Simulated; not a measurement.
# MgSe (P6_3mc): further runs

The runs below take MgSe through single point, equation of state, with LDA.

Program: an electronic-structure code. These are calculated values, not measurements. Logs are shortened: lines on timing, memory, paths and dates and some standing lists are left out, and cuts for length are marked.

**1. The structure**

Symmetry: P6_3mc, No. 186, hexagonal system. Conventional cell: a = 4.221 Å, b = 4.221 Å, c = 6.817 Å, α = 90.00°, β = 90.00°, γ = 120.00°. Around Se (site symmetry 3m) lie 4 Mg at 2.57 to 2.58 Å. Mg (site symmetry 3m) is surrounded by 4 Se at 2.57 to 2.58 Å.

The cell comes from a database or a generator and needn't be the stable form of this composition.

**2. Single point, LDA, 24.72 Å³/atom (volume scaled by 0.94)**

Input file input.yaml:

```yaml
crystal:
  lattice:
    - [4.1352906405, 0.0, 0.0]
    - [-2.0676453203, 3.5812667468, 0.0]
    - [0.0, 0.0, 6.6775620933]
  atoms:
    - { symbol: Se, position: [0.3333333333, 0.6666666667, 0.37668776] }
    - { symbol: Se, position: [0.6666666667, 0.3333333333, 0.87668776] }
    - { symbol: Mg, position: [0.3333333333, 0.6666666667, 0.99831224] }
    - { symbol: Mg, position: [0.6666666667, 0.3333333333, 0.49831224] }
kpoints:
  mp_grid: { grid: [7, 7, 4] }
scf:
  occupations: { method: fermi_dirac, width: 0.05 }
hamiltonian:
  xc: lda
  pseudopotentials: { kind: all_electron, lapw: { basis_error: 0.002 } }
output:
  forces: true
  stress: true
  eigenvalues: true
```

Potentials or basis: all-electron LAPW, scalar-relativistic.

On the command line:

```
dft run input.yaml --threads 2 --pin off --max-ram 6144MiB --backend cpu --events-out ev --progress --plain --runs-dir out
```

The log of the run:

```text
Warning: RAYON_NUM_THREADS=2 ignored (pool sized by the plan → 2); use --threads N
LAPW: plane waves up to 7.548 Å⁻¹, error target 2.0e-3 eV per atom; small_component_spin mean_spin; Mg in spheres of 1.195 Å, 10 of its electrons in bands, Dirac shells []; Se in spheres of 1.327 Å, 24 of its electrons in bands, Dirac shells [] (how accurate: hamiltonian.pseudopotentials.lapw.basis_error, Limitations)
Engine: dft, aarch64-unknown-linux-gnu
Pseudopotentials: kind: all_electron
Pseudopotential: Se, LAPW, valence charge 24, lapw/all_electron/scalar/gaussian/Se, Koelling and Harmon's equation, gaussian nucleus
Pseudopotential: Mg, LAPW, valence charge 10, lapw/all_electron/scalar/gaussian/Mg, Koelling and Harmon's equation, gaussian nucleus
Functional definition: SPW92
  exchange = slater_x
  correlation = pw_c
Crystal: 4 atoms, lattice volume = 98.892 Å³
Basis set: ecut = 217.06804853587707 eV, 701 PW (Γ), exchange–correlation at level 2
Bands: 41, of which v1, the nominal top of the filled ones, is band 34 counted from 1 (33 counted from 0)
Symmetry: 12 space group operations
Space group: P63mc (ITA 186), of the structure as read, at distance tolerance 4.6e-5 Å
k-points: 24 of 196 (time reversal used)
Non-local potential: Se, projectors of the file, none
Non-local potential: Mg, projectors of the file, none
Initial density: superposition of atomic densities (chi_scale 0.1, normalization cell, long waves kept (reshape's long-wave potential 0.00 eV rms))
Initial wavefunctions: plane waves of lowest kinetic energy (no species holds an atomic orbital)
Functional: x = slater, c = lda
iter 1 solved again at ethr=3.01e-3 eV; its pass at ethr=1.00e-1 eV (dr2=2.05e0 eV) is discarded
SCF iter   1: F=—  HF=-142944.135080 eV  |F-HF|=—  |Δ(HF+E_count)|=         —  Δρ=3.27e-2  dr2=2.05e0  ethr=3.01e-3  ⟨swp⟩=2.0  Hψ=6355  notcnv=0
preconditioner: auto → Resta (q_TF=auto, 2.563 Å⁻¹)  ε∞=2.8  [insulator: Δε(μ)=3.306 eV  Ē_g=11.058 eV  σ=0.050 eV  W_gap=1.00  n_scr=22 (ndim 8)  ℏωp=14.9 eV  f_vac=0.076  D(μ)=0.00/eV (n_scr^D=0)  ε∞_Penn≈2.8]
SCF iter   2: F=—  HF=-142943.477375 eV  |F-HF|=—  |Δ(HF+E_count)|=   6.58e-1  Δρ=1.56e-2  dr2=4.52e-1  ethr=3.01e-3  ⟨swp⟩=2.0  Hψ=3000  notcnv=0
SCF iter   3: F=—  HF=-142943.380516 eV  |F-HF|=—  |Δ(HF+E_count)|=   9.69e-2  Δρ=5.57e-3  dr2=5.93e-2  ethr=6.65e-4  ⟨swp⟩=2.1  Hψ=2997  notcnv=0
iter 4 solved again at ethr=1.26e-6 eV; its pass at ethr=8.72e-5 eV (dr2=8.54e-4 eV) is discarded
SCF iter   4: F=—  HF=-142943.376168 eV  |F-HF|=—  |Δ(HF+E_count)|=         —  Δρ=9.98e-4  dr2=8.53e-4  ethr=1.26e-6  ⟨swp⟩=2.0  Hψ=4852  notcnv=0
the basis was enlarged: its passes take 44.8 KiB over the memory plan, 2 of 2 planned eigensolver slots
SCF iter   5: F=—  HF=-142943.372017 eV  |F-HF|=—  |Δ(HF+E_count)|=   4.15e-3  Δρ=3.62e-4  dr2=1.36e-4  ethr=1.26e-6  ⟨swp⟩=2.0  Hψ=2832  notcnv=0
SCF iter   6: F=—  HF=-142943.372101 eV  |F-HF|=—  |Δ(HF+E_count)|=   8.46e-5  Δρ=1.06e-4  dr2=1.59e-5  ethr=2.00e-7  ⟨swp⟩=3.0  Hψ=2877  notcnv=0
SCF iter   7: F=—  HF=-142943.372112 eV  |F-HF|=—  |Δ(HF+E_count)|=   1.07e-5  Δρ=3.66e-5  dr2=2.51e-6  ethr=2.33e-8  ⟨swp⟩=3.0  Hψ=2879  notcnv=0
SCF iter   8: F=-142943.372113 eV  HF=-142943.372113 eV  |F-HF|=1.10e-8  |Δ(HF+E_count)|=   1.58e-6  Δρ=4.93e-6  dr2=2.85e-8  ethr=3.69e-9  ⟨swp⟩=3.0  Hψ=2929  notcnv=0
SCF 1 converged in 8 iterations: F = -142943.372113 eV  dr2 = 2.85e-8
SCF converged after 8 iterations
Free energy (F): -142943.372113 eV
Harris-Foulkes:  -142943.372113 eV  (|F-HF|=1.10e-8)
Internal energy: -142943.372113 eV  (E = F + TS)
E sigma→0 (E₀):  -142943.372113 eV
Fermi energy:    6.108277 eV
--- Per-component energies (eV) ---
  E_band       = -4003.514437
  E_kinetic    = 146029.794284
  E_xc         = -5469.793436
  E_electrostatic = -283503.372962  (all electrons and nuclei)
  E_smearing   = -0.000000  (= −TS)
  E_closure    = 0.000000  (closes the sum)
  E_atoms      = -142926.560088  (free atoms, spherical and without spin; not in F)
  Σ components = -142943.372113   (vs F -142943.372113, Δ=0.00e0)
  Basis errors (estimates in eV, not in F): energy 8.6e-4 per atom: plane waves 8.0e-4 (4.8e-4 summed), levels above the bands 5.9e-52, relativity 2.3e-9, radial functions 6.0e-5, core shells 2.9e-11; eigenvalues (radial functions only) 2.9e-6; not estimated: angular momenta, meshes, grids; target (lapw.basis_error) 2.0e-3; muffin-tin radii Mg 1.195 Å, Se 1.327 Å
--- Forces (eV/Å), atoms counted from 1 ---
  atom   1  Se    -0.00000000    -0.00000000     0.01467042
  atom   2  Se     0.00000000     0.00000000     0.01467042
  atom   3  Mg     0.00000000     0.00000000    -0.01468468
  atom   4  Mg    -0.00000000    -0.00000000    -0.01468468
  max |Σ_I F_I| component: 2.85e-5 eV/Å
--- Stress (GPa, compression-positive) ---
        1.296564       0.000000      -0.000000
        0.000000       1.296564       0.000000
       -0.000000       0.000000       1.231498
  P = ⅓ Tr σ = 1.2749 GPa (12.749 kbar)
--- Band table (eV; the first three rows and the last of 24) ---
  k-point 0: bands = ["-200.2087", "-200.2087", "-140.2465", "-140.2465", "-140.2465", "-140.2465", "-140.2461", "-140.2461", "-68.8442", "-68.8442", "-41.0160", "-41.0160", "-41.0159", "-41.0159", "-41.0157", "-41.0152", "-41.0102", "-41.0102", "-41.0101", "-41.0101", "-36.2673", "-36.2647", "-36.2641", "-36.2641", "-36.2637", "-36.2637", "-7.2099", "-6.5410", "1.2120", "4.2070", "4.2070", "4.6795", "4.6795", "4.7443", "7.4105", "8.6535", "11.5486", "11.5486", "12.1452", "12.6373", "12.6373"]
  k-point 1: bands = ["-200.2087", "-200.2087", "-140.2465", "-140.2465", "-140.2465", "-140.2465", "-140.2461", "-140.2461", "-68.8442", "-68.8442", "-41.0160", "-41.0160", "-41.0159", "-41.0159", "-41.0156", "-41.0152", "-41.0102", "-41.0102", "-41.0101", "-41.0101", "-36.2669", "-36.2651", "-36.2641", "-36.2641", "-36.2637", "-36.2637", "-7.1236", "-6.6530", "1.5786", "3.8792", "4.2715", "4.2715", "4.6053", "4.6053", "8.2270", "8.8021", "11.5325", "11.5325", "11.7638", "12.2559", "12.2559"]
  k-point 2: bands = ["-200.2087", "-200.2087", "-140.2465", "-140.2465", "-140.2465", "-140.2465", "-140.2461", "-140.2461", "-68.8442", "-68.8442", "-41.0160", "-41.0160", "-41.0160", "-41.0160", "-41.0154", "-41.0154", "-41.0101", "-41.0101", "-41.0101", "-41.0101", "-36.2660", "-36.2660", "-36.2639", "-36.2639", "-36.2639", "-36.2639", "-6.9009", "-6.9009", "2.5638", "2.5638", "4.4335", "4.4335", "4.4335", "4.4335", "8.9615", "8.9615", "11.7396", "11.7396", "11.7396", "11.7396", "11.7952"]
  k-point 23: bands = ["-200.2087", "-200.2087", "-140.2465", "-140.2465", "-140.2465", "-140.2465", "-140.2461", "-140.2461", "-68.8442", "-68.8442", "-41.0157", "-41.0157", "-41.0156", "-41.0156", "-41.0153", "-41.0153", "-41.0102", "-41.0102", "-41.0101", "-41.0101", "-36.2664", "-36.2664", "-36.2650", "-36.2650", "-36.2648", "-36.2648", "-6.4224", "-6.4224", "1.6341", "1.6341", "2.7424", "2.7424", "4.1126", "4.1126", "9.6236", "9.6236", "10.8194", "10.8194", "12.4780", "12.4780", "13.1853"]
```

Wall time 14 s (2 threads of Arm Neoverse V2, shared host); peak memory 0.34 GiB.

What came out:

```yaml
Free_energy: -142943.3721 eV
Pressure: 1.3 GPa
Largest_force: 0.015 eV/Å
Band_gap_on_the_k_mesh: 2.67 eV, direct
```

**3. Single point, LDA, 25.25 Å³/atom (volume scaled by 0.96)**

input.yaml, as its differences from that of step 2:

```diff
@@ -2,5 +2,5 @@
   lattice:
-    - [4.1352906405, 0.0, 0.0]
-    - [-2.0676453203, 3.5812667468, 0.0]
-    - [0.0, 0.0, 6.6775620933]
+    - [4.1644133651, 0.0, 0.0]
+    - [-2.0822066826, 3.6064877661, 0.0]
+    - [0.0, 0.0, 6.7245887279]
   atoms:
```

Potentials or basis: all-electron LAPW, scalar-relativistic.

On the command line:

```
dft run input.yaml --threads 2 --pin off --max-ram 6144MiB --backend cpu --events-out ev --progress --plain --runs-dir out
```

Run time: 14 s. Hardware: 2 threads of Arm Neoverse V2, shared host; peak memory 0.34 GiB.

Results (log left out):

```yaml
Free_energy: -142943.3812 eV
Pressure: 0.1 GPa
Largest_force: 0.012 eV/Å
Band_gap_on_the_k_mesh: 2.57 eV, direct
```

**4. Single point, LDA, 25.78 Å³/atom (volume scaled by 0.98)**

input.yaml, as its differences from that of step 3:

```diff
@@ -2,5 +2,5 @@
   lattice:
-    - [4.1644133651, 0.0, 0.0]
-    - [-2.0822066826, 3.6064877661, 0.0]
-    - [0.0, 0.0, 6.7245887279]
+    - [4.1931343649, 0.0, 0.0]
+    - [-2.0965671825, 3.6313608815, 0.0]
+    - [0.0, 0.0, 6.7709666674]
   atoms:
```

On the command line:

```
dft run input.yaml --threads 2 --pin off --max-ram 6144MiB --backend cpu --events-out ev --progress --plain --runs-dir out
```

It took 13 s on 2 threads of Arm Neoverse V2, shared host; peak memory 0.33 GiB.

It converged, with:

* Free energy: -142943.3762 eV
* Pressure: -0.9 GPa
* Largest force: 0.010 eV/Å
* Band gap on the k mesh: 2.48 eV, direct

**5. Single point, LDA, 26.30 Å³/atom**

input.yaml, as its differences from that of step 4:

```diff
@@ -2,5 +2,5 @@
   lattice:
-    - [4.1931343649, 0.0, 0.0]
-    - [-2.0965671825, 3.6313608815, 0.0]
-    - [0.0, 0.0, 6.7709666674]
+    - [4.2214672133, 0.0, 0.0]
+    - [-2.1107336067, 3.655897848, 0.0]
+    - [0.0, 0.0, 6.81671783]
   atoms:
```

On the command line:

```
dft run input.yaml --threads 2 --pin off --max-ram 6144MiB --backend cpu --events-out ev --progress --plain --runs-dir out
```

It took 13 s on 2 threads of Arm Neoverse V2, shared host; peak memory 0.34 GiB.

Results (log left out):

* Free energy: -142943.3586 eV
* Pressure: -1.8 GPa
* Largest force: 0.008 eV/Å
* Band gap on the k mesh: 2.39 eV, direct

**6. Single point, LDA, 26.83 Å³/atom (volume scaled by 1.02)**

input.yaml, as its differences from that of step 5:

```diff
@@ -2,5 +2,5 @@
   lattice:
-    - [4.2214672133, 0.0, 0.0]
-    - [-2.1107336067, 3.655897848, 0.0]
-    - [0.0, 0.0, 6.81671783]
+    - [4.2494247646, 0.0, 0.0]
+    - [-2.1247123823, 3.6801097976, 0.0]
+    - [0.0, 0.0, 6.8618629723]
   atoms:
```

Potentials or basis: all-electron LAPW, scalar-relativistic.

On the command line:

```
dft run input.yaml --threads 2 --pin off --max-ram 6144MiB --backend cpu --events-out ev --progress --plain --runs-dir out
```

Wall time 13 s (2 threads of Arm Neoverse V2, shared host); peak memory 0.33 GiB.

Results (log left out):

```yaml
Free_energy: -142943.3295 eV
Pressure: -2.6 GPa
Largest_force: 0.006 eV/Å
Band_gap_on_the_k_mesh: 2.31 eV, direct
```

**7. Single point, LDA, 27.35 Å³/atom (volume scaled by 1.04)**

input.yaml, as its differences from that of step 6:

```diff
@@ -2,5 +2,5 @@
   lattice:
-    - [4.2494247646, 0.0, 0.0]
-    - [-2.1247123823, 3.6801097976, 0.0]
-    - [0.0, 0.0, 6.8618629723]
+    - [4.2770192051, 0.0, 0.0]
+    - [-2.1385096026, 3.7040072841, 0.0]
+    - [0.0, 0.0, 6.9064217727]
   atoms:
```

On the command line:

```
dft run input.yaml --threads 2 --pin off --max-ram 6144MiB --backend cpu --events-out ev --progress --plain --runs-dir out
```

Run time: 13 s. Hardware: 2 threads of Arm Neoverse V2, shared host; peak memory 0.34 GiB.

It converged, with:

```
Free energy            : -142943.2902 eV
Pressure               : -3.3 GPa
Largest force          : 0.004 eV/Å
Band gap on the k mesh : 2.23 eV, direct
```

**8. Single point, LDA, 27.88 Å³/atom (volume scaled by 1.06)**

input.yaml, as its differences from that of step 7:

```diff
@@ -2,5 +2,5 @@
   lattice:
-    - [4.2770192051, 0.0, 0.0]
-    - [-2.1385096026, 3.7040072841, 0.0]
-    - [0.0, 0.0, 6.9064217727]
+    - [4.3042621001, 0.0, 0.0]
+    - [-2.1521310501, 3.7276003233, 0.0]
+    - [0.0, 0.0, 6.9504129063]
   atoms:
```

On the command line:

```
dft run input.yaml --threads 2 --pin off --max-ram 6144MiB --backend cpu --events-out ev --progress --plain --runs-dir out
```

Wall time 13 s (2 threads of Arm Neoverse V2, shared host); peak memory 0.34 GiB.

Results (log left out):

| Property | Result |
| --- | --- |
| Free energy | -142943.2418 eV |
| Pressure | -4.0 GPa |
| Band gap on the k mesh | 2.15 eV, direct |

**9. Equation of state, LDA**

Potentials or basis: all-electron LAPW, scalar-relativistic.

No new run: the results of the series are fitted here.

Results:

* Equilibrium volume: 25.32 Å³/atom
* Bulk modulus at fixed shape and positions: 51 GPa
* Pressure derivative of the bulk modulus: 4.1

Energy against volume, from the lowest point:
```csv
volume (Å³/atom),energy (meV/atom)
24.723,2.27
25.249,0.00
25.775,1.25
26.301,5.66
26.827,12.91
27.353,22.73
27.879,34.85
```

Caveat: the cell was scaled at fixed shape and fractional positions, which overstates the stiffness of a crystal with free parameters, most of all of layers and chains.
